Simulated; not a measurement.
# SmClO (P4/nmm): relaxation of cell and atoms with PBEsol

Aim: the relaxation of cell and atoms of SmClO with PBEsol.

Everything below comes from runs of the program. Logs are shortened: lines on timing, memory, paths and dates and some standing lists are left out, and cuts for length are marked.

### Step 1. The crystal as given

It takes space group P4/nmm (No. 129, tetragonal). Conventional cell: a = 3.982 Å, b = 3.982 Å, c = 6.721 Å, α = 90.00°, β = 90.00°, γ = 90.00°. Sm (site symmetry 4mm) is surrounded by 4 O at 2.30 Å. Around Cl (site symmetry 4mm) lie 5 Sm at 3.09 to 3.12 Å and 4 O at 3.19 Å and 4 Cl at 3.31 Å. Around O (site symmetry -4m2) lie 4 Sm at 2.30 Å.

### Step 2. Relaxation of cell and atoms, PBEsol, collinear spin, ferromagnetic start

Contents of input.yaml:

```yaml
crystal:
  lattice:
    - [3.982, 0.0, 0.0]
    - [0.0, 3.982, 0.0]
    - [0.0, 0.0, 6.721]
  atoms:
    - { symbol: Sm, position: [0.5, 0.0, 0.83], spin: 5.0 }
    - { symbol: Sm, position: [0.0, 0.5, 0.17], spin: 5.0 }
    - { symbol: Cl, position: [0.5, 0.0, 0.37] }
    - { symbol: Cl, position: [0.0, 0.5, 0.63] }
    - { symbol: O, position: [0.5, 0.5, 0.0] }
    - { symbol: O, position: [0.0, 0.0, 0.0] }
hamiltonian:
  xc: pbesol
  pseudopotentials: { kind: paw }
magnetization:
  spin_polarized: true
kpoints:
  mp_grid: { grid: [7, 7, 4] }
scf:
  occupations: { method: fermi_dirac, width: 0.05 }
output:
  forces: true
  stress: true
  eigenvalues: true
relax:
  f_tol: 0.01
  max_steps: 40
  cell: { stress_tol: 0.05 }
```

Potentials or basis: built-in PAW.

Command:

```
$ dft run input.yaml --threads 2 --pin off --max-ram 5632MiB --backend cpu --events-out ev --progress --plain --runs-dir out
```

Log:

```text
Warning: where an SCF of this run starts from atoms to list the orders of its open shells, Sm (sites 0, 1, from 0) starts with 5.22 μB on its 4f shell, in the place of the 5.00 μB that the deck gives it: an open f shell starts with all that it can hold by Hund's first rule. To start from spheres of the given moment, type scf.initial_density.shell_occupations: []
Warning: RAYON_NUM_THREADS=2 ignored (pool sized by the plan → 2); use --threads N
band count auto-derived: 43 (N_el = 58.0; filled up to band 29; 41 by the electrons, moments and atoms)
Engine: dft, aarch64-unknown-linux-gnu
Pseudopotentials: kind: paw
Pseudopotential: Sm, paw, valence charge 16, recommended cutoff 420 eV (normal), Sm.paw
Pseudopotential: Cl, paw, valence charge 7, recommended cutoff 420 eV (normal), Cl.paw
Pseudopotential: O, paw, valence charge 6, recommended cutoff 420 eV (normal), O.paw
Functional definition: PBEsol
  exchange = pbesol_x
  correlation = pbesol_c
Crystal: 6 atoms, lattice volume = 106.570 Å³
Basis set: ecut = 420 eV, 2087 PW (Γ), exchange–correlation on 54×54×90 points (8 copies of the dense FFT grid, shifted against one another)
Bands: 43, of which v1, the nominal top of the filled ones, is band 29 counted from 1 (28 counted from 0)
Symmetry: 16 space group operations
Space group: P4/nmm (ITA 129), of the structure as read, at distance tolerance 4.7e-5 Å
Magnetic group: BNS 129.411 (UNI 1071), of the structure as read, at distance tolerance 4.7e-5 Å
k-points: 30 of 196
Non-local potential: Sm, projectors of the file, l = 0: 3, l = 1: 2, l = 2: 2, l = 3: 3
Non-local potential: Cl, projectors of the file, l = 0: 2, l = 1: 2, l = 2: 2
Non-local potential: O, projectors of the file, l = 0: 2, l = 1: 2, l = 2: 1
PAW form: soft (Blöchl's): semilocal exchange-correlation on the pseudo side does not see the compensation charge
PAW frozen core: Sm, regenerated for the run's functional, and the local potential with it (the file was generated under x = pbe(κ = 0.804, μ = 0.2195149727645171), c = pbe(β = 0.06672455060314922))
PAW frozen core: Cl, regenerated for the run's functional, and the local potential with it (the file was generated under x = pbe(κ = 0.804, μ = 0.2195149727645171), c = pbe(β = 0.06672455060314922))
PAW frozen core: O, regenerated for the run's functional, and the local potential with it (the file was generated under x = pbe(κ = 0.804, μ = 0.2195149727645171), c = pbe(β = 0.06672455060314922))
PAW one-centre angular grid: Sm, 590 points (default); XC on 64 Gauss nodes
PAW one-centre angular grid: Cl, 110 points (default); XC on 64 Gauss nodes
PAW one-centre angular grid: O, 110 points (default); XC on 64 Gauss nodes
Initial density: superposition of atomic densities (chi_scale 0.1, normalization cell, long waves kept (reshape's long-wave potential 0.05 eV rms))
Starting moments: Σ|m| = 10 μB on 2 of 6 sites
Initial wavefunctions: pseudopotential atomic-orbital guess
Functional: x = pbesol(κ = 0.804, μ = 0.12345679012345678), c = pbesol(β = 0.046)
SCF iter   1: F=—  HF=-19548.151620 eV  |F-HF|=—  |Δ(HF+E_count)|=         —  Δρ=7.41e-2 (↑7.41e-2 ↓3.50e-2)  dr2=3.00e1  dr2_m=6.33e-1  M=10.331 μB ∫|m|=11.699 μB  β_m=0.30  ethr=3.10e-3  ⟨swp⟩=5.8  Hψ=10137  notcnv=0  defer=5
Mixer restart at iter 1: flushing history
preconditioner: auto → Kerker (q_TF=auto, 2.465 Å⁻¹)  [metal: Δε(μ)=0.003 eV  Ē_g=11.652 eV  σ=0.050 eV  W_gap=0.02  n_scr=36 (ndim 8)  ℏωp=26.4 eV  f_vac=0.000  D(μ)=23.96/eV (n_scr^D=452)]
spin=Collinear: Kerker preconditioning applied to the charge; magnetization (m = ρ↑ − ρ↓) channel mixes plain (no charge-response kernel on spin).
SCF iter   2: F=—  HF=-19546.805936 eV  |F-HF|=—  |Δ(HF+E_count)|=    1.35e0  Δρ=3.72e-2 (↑3.72e-2 ↓2.31e-2)  dr2=1.24e1  dr2_m=1.03e-1  M=10.018 μB ∫|m|=11.525 μB  β_m=0.44  ethr=3.10e-3  ⟨swp⟩=3.4  Hψ=6538  notcnv=0  defer=180
SCF iter   3: F=—  HF=-19545.342311 eV  |F-HF|=—  |Δ(HF+E_count)|=    1.46e0  Δρ=1.32e-2 (↑1.32e-2 ↓1.31e-2)  dr2=2.84e0  dr2_m=2.75e-2  M=10.000 μB ∫|m|=11.262 μB  β_m=0.57  ethr=3.10e-3  ⟨swp⟩=3.2  Hψ=5737  notcnv=0  defer=180
SCF iter   4: F=—  HF=-19544.609862 eV  |F-HF|=—  |Δ(HF+E_count)|=   7.32e-1  Δρ=9.43e-3 (↑9.43e-3 ↓6.88e-3)  dr2=6.25e-1  dr2_m=1.49e-2  M=10.000 μB ∫|m|=11.096 μB  β_m=0.79  ethr=3.10e-3  ⟨swp⟩=4.5  Hψ=5783  notcnv=0  defer=180
SCF iter   5: F=—  HF=-19544.636368 eV  |F-HF|=—  |Δ(HF+E_count)|=   2.65e-2  Δρ=6.64e-3 (↑6.64e-3 ↓5.91e-3)  dr2=1.54e-1  dr2_m=1.93e-3  M=10.000 μB ∫|m|=10.975 μB  β_m=0.77  ethr=1.08e-3  ⟨swp⟩=3.5  Hψ=4845  notcnv=0  defer=180
SCF iter   6: F=—  HF=-19544.627858 eV  |F-HF|=—  |Δ(HF+E_count)|=         —  Δρ=3.00e-3 (↑3.00e-3 ↓1.52e-3)  dr2=5.04e-2  dr2_m=9.62e-4  M=10.000 μB ∫|m|=10.891 μB  β_m=0.77  ethr=2.65e-4  ⟨swp⟩=2.8  Hψ=4850  notcnv=0  defer=180
Mixer restart at iter 6: flushing history
[... 125 lines left out ...]
SCF iter   7: F=-19544.664192 eV  HF=-19544.664192 eV  |F-HF|=1.46e-11  |Δ(HF+E_count)|=  7.28e-12  Δρ=1.03e-7 (↑1.03e-7 ↓3.17e-8)  dr2=1.18e-11  dr2_m=2.40e-12  M=10.000 μB ∫|m|=10.834 μB  ethr=1.00e-12  ⟨swp⟩=3.0  Hψ=8497  notcnv=0
SCF 8 converged in 7 iterations: F = -19544.664192 eV  dr2 = 1.18e-11
relax step   8: F+E_penalty+E_count = -19544.66419188 eV  Δ(F+E_penalty+E_count) = +1.486e-4 eV  max|allowed force component| = 4.274e-4 eV/Å  Δτ_max = 0.0000 Å  P = -0.003 GPa  Ω = 102.990 Å³  stress off target by 4.19e-3 GPa  SCF on the basis re-selected at this cell (its energy is not comparable with the rows above)  (7 SCF iters)
basis re-selected at this cell: Δ(F+E_penalty+E_count) = +1.486e-4 eV, ΔP = -0.001 GPa vs the last step (what re-selecting the basis moved, of the pressure what is left beyond the Pulay correction that the steps carried, after the strain that the cell walked since its last selection, with what the two solves' SCF thresholds leave and, on support functions, any second-order correction that the steps lacked; it is no measure of the basis error at this ecutwfc). This SCF's stress stands 4.19e-3 GPa from its target on what of the cell is left free (relax.cell.stress_tol is 5.00e-2 GPa) and its largest allowed force component is 4.27e-4 eV/Å (relax.f_tol is 1.00e-2 eV/Å): within both
SCF converged after 7 iterations
Magnetization: 10.0000 μB (34.0000 up, 24.0000 down)
Absolute magnetization: 10.8340 μB (∫|ρ↑−ρ↓|, with the PAW one-centre terms)
Spin contamination: 0.1696 ħ² per cell (⟨S²⟩ above its minimum at these occupations)
Per-site moments (μB) at R_I (Å): [(4.970113106574382, 0.9414504778121652), (4.970113106574382, 0.9414504778121651), (-0.03541662924638312, 1.2605754428780978), (-0.035416629246383224, 1.2605754428780984), (-0.16688243956899856, 0.9414504778121651), (-0.16688243956899876, 0.9414504778121651)]
Free energy (F): -19544.664192 eV
Harris-Foulkes:  -19544.664192 eV  (|F-HF|=1.46e-11)
Internal energy: -19544.545657 eV  (E = F + TS)
E sigma→0 (E₀):  -19544.604924 eV
Entropy (-TS):   -0.118535 eV (-19.756 meV/atom)
Fermi energy:    10.239486 eV
--- Per-component energies (eV) ---
  E_band       = 24.166757
  E_kinetic    = 1362.911406
  E_local      = -4431.320835  (includes V_loc(G=0)·N_el)
  E_nonlocal   = 918.464010
  E_hartree    = 1737.915055
  E_xc         = -720.419663
  E_vxc        = -830.241773  (∫ρ·V_xc dr)
  E_paw        = -13820.927050  (= ΣΔE_a)
  E_vpaw       = -471.480956  (= ΣTr[D̂ρ^β])
  E_aug_tail   = 0.004999  (compensation charges beyond the density's cutoff)
  E_ewald      = -4592.424534
  E_core_change = 1.250956  (= ΣΔE_core)
  E_smearing   = -0.118535  (= −TS)
  E_closure    = -0.000000  (closes the sum)
  Σ components = -19544.664192   (vs F -19544.664192, Δ=0.00e0)
--- Forces (eV/Å), atoms counted from 1 ---
  atom   1  Sm     0.00000000     0.00000000     0.00042736
  atom   2  Sm    -0.00000000     0.00000000    -0.00042736
  atom   3  Cl    -0.00000000     0.00000000    -0.00032583
  atom   4  Cl     0.00000000     0.00000000     0.00032583
  atom   5  O     -0.00000000     0.00000000    -0.00000000
  atom   6  O      0.00000000     0.00000000     0.00000000
  max |Σ_I F_I| component: 8.32e-17 eV/Å
--- Stress (GPa, compression-positive) ---
       -0.004190       0.000000       0.000000
        0.000000      -0.004190       0.000000
        0.000000       0.000000      -0.001259
  P = ⅓ Tr σ = -0.0032 GPa (-0.032 kbar)
--- Band table (eV; the first three rows and the last of 60) ---
  k-point 0 ↑: bands = ["-29.0186", "-28.9215", "-9.9422", "-8.5735", "-8.5735", "-8.3011", "-8.2433", "-8.2433", "-6.6246", "-5.9027", "-4.3493", "-4.1406", "5.6791", "6.3805", "6.3805", "6.4326", "6.5753", "6.9912", "6.9912", "7.5376", "7.5376", "8.5230", "8.8782", "8.8782", "9.7803", "9.7803", "9.8073", "9.8489", "9.8489", "9.9424", "9.9884", "9.9884", "10.0851", "10.0940", "10.2256", "10.2410", "10.4362", "10.4362", "14.0451", "14.5171", "14.5363", "15.1442", "15.9124"]
  k-point 1 ↑: bands = ["-29.0182", "-28.9218", "-9.9289", "-8.5715", "-8.5715", "-8.3660", "-8.2455", "-8.2455", "-6.6245", "-5.7213", "-4.5664", "-4.0456", "5.3187", "6.4199", "6.4199", "6.5681", "6.8036", "6.8036", "6.8963", "7.8177", "7.8177", "8.2793", "8.7201", "8.7201", "9.7890", "9.7890", "9.8095", "9.8391", "9.8391", "9.9394", "10.0207", "10.0207", "10.0683", "10.1116", "10.1907", "10.2806", "10.4386", "10.4386", "14.3287", "14.5897", "14.8201", "15.7041", "16.0451"]
  k-point 2 ↑: bands = ["-29.0179", "-28.9222", "-9.9150", "-8.5695", "-8.5695", "-8.4279", "-8.2476", "-8.2476", "-6.6245", "-5.4800", "-4.8035", "-3.9941", "5.0882", "6.5104", "6.5104", "6.5605", "6.6177", "6.6177", "7.3794", "7.8909", "8.1860", "8.1860", "8.4238", "8.4238", "9.8065", "9.8065", "9.8118", "9.8195", "9.8195", "9.9362", "10.0506", "10.0506", "10.0602", "10.1204", "10.1750", "10.2992", "10.4411", "10.4411", "14.6501", "14.8702", "15.2817", "15.5922", "15.9353"]
  k-point 29 ↓: bands = ["-26.6301", "-26.6239", "-9.4582", "-9.4104", "-7.0278", "-6.9050", "-6.8288", "-6.7548", "-4.4442", "-4.3578", "-4.0530", "-3.9058", "5.2101", "5.5527", "5.7289", "6.1530", "7.6408", "7.6617", "7.7452", "7.7725", "7.9821", "8.0934", "8.1761", "8.2774", "13.2889", "13.2941", "13.4273", "13.4862", "13.5035", "13.5838", "13.6239", "13.6423", "13.7566", "13.7572", "13.8480", "13.8500", "13.9077", "13.9131", "16.1813", "16.4461", "16.6176", "16.6783", "17.0020"]
--- Relaxed structure (6 steps of the walk, 6 accepted, 2 SCFs on fresh bases) ---
  F+E_penalty+E_count = -19544.66419188 eV   max|allowed force component| = 4.274e-4 eV/Å   (the final SCF, on the basis selected at the relaxed cell)
  cell:  # Å, volume = 102.9904 Å³
    - [3.9186147672159732, 3.235138922214512e-34, 0.0]
    - [3.6395312874913263e-34, 3.9186147672159732, 0.0]
    - [0.0, 0.0, 6.707052484417211]
  atoms:
    - { symbol: Sm, position: [0.49999999999999994, 1.6688752879579707e-36, 0.825484962047991] }
    - { symbol: Sm, position: [-1.7003635009383168e-35, 0.49999999999999994, 0.17451503795200898] }
    - { symbol: Cl, position: [0.49999999999999994, -5.132578715795292e-36, 0.3698540459811691] }
    - { symbol: Cl, position: [9.824322449865823e-36, 0.49999999999999994, 0.6301459540188311] }
    - { symbol: O, position: [0.49999999999999994, 0.49999999999999994, 8.603498864141282e-20] }
    - { symbol: O, position: [6.423595447989195e-36, -5.9827604662644455e-37, 8.603498864141279e-20] }
```

Wall time 1.9 min (2 threads of Arm Neoverse V1, shared host); peak memory 0.53 GiB.

Results:

| Property | Result |
| --- | --- |
| Free energy | -19544.6642 eV |
| Relaxed volume | 17.17 Å³/atom |
| Relaxed cell | a = 3.919 Å, b = 3.919 Å, c = 6.707 Å, α = 90.00°, β = 90.00°, γ = 90.00° |
| Space group after relaxing (to 0.05 Å) | P4/nmm (No. 129) |
| Energy gained by relaxing | 6.0 meV/atom |
| Ionic steps | 8 |
| Pressure after relaxing | 0.0 GPa |
| Band gap on the k mesh | none (metal or under the smearing width) |
| Net moment | 10.00 μB per cell |
| Absolute moment | 10.83 μB per cell |
| Site moments | Sm +4.97; Cl -0.04; O -0.17 μB |

Step by step:
| step | energy change (eV) | largest force (eV/Å) | volume (Å³) |
| --- | --- | --- | --- |
| 1 | 0.0000 | 0.1388 | 106.57 |
| 2 | -0.0297 | 0.2731 | 101.20 |
| 3 | -0.0403 | 0.0872 | 102.96 |
| 4 | -0.0408 | 0.0124 | 103.13 |
| 5 | -0.0409 | 0.0049 | 103.09 |
| 6 | -0.0361 | 0.0057 | 103.09 |
| 7 | -0.0363 | 0.0005 | 102.99 |
| 8 | -0.0362 | 0.0004 | 102.99 |

Final structure:
```cif
data_structure
_symmetry_space_group_name_H-M 'P 1'
_symmetry_Int_Tables_number 1
_cell_length_a 3.9186
_cell_length_b 3.9186
_cell_length_c 6.7071
_cell_angle_alpha 90.000
_cell_angle_beta 90.000
_cell_angle_gamma 90.000
_cell_volume 102.99
loop_
_atom_site_label
_atom_site_type_symbol
_atom_site_fract_x
_atom_site_fract_y
_atom_site_fract_z
_atom_site_occupancy
Sm1 Sm 0.50000 0.00000 0.82548 1
Sm2 Sm 0.00000 0.50000 0.17452 1
Cl1 Cl 0.50000 0.00000 0.36985 1
Cl2 Cl 0.00000 0.50000 0.63015 1
O1 O 0.50000 0.50000 0.00000 1
O2 O 0.00000 0.00000 0.00000 1
```

Caveat: the magnetic or orbital state may not be the lowest; the plane-wave basis is chosen anew once the cell has moved, so the energies of steps on either side of that aren't comparable; spin-orbit coupling is left out, which moves the levels of the heavy elements; without U or exact exchange the f levels are misplaced, which can close gaps and shift moments and volumes; the PAW data sets come from PBE, with cores solved anew for the run's functional, which leaves a small shift of forces and pressure.
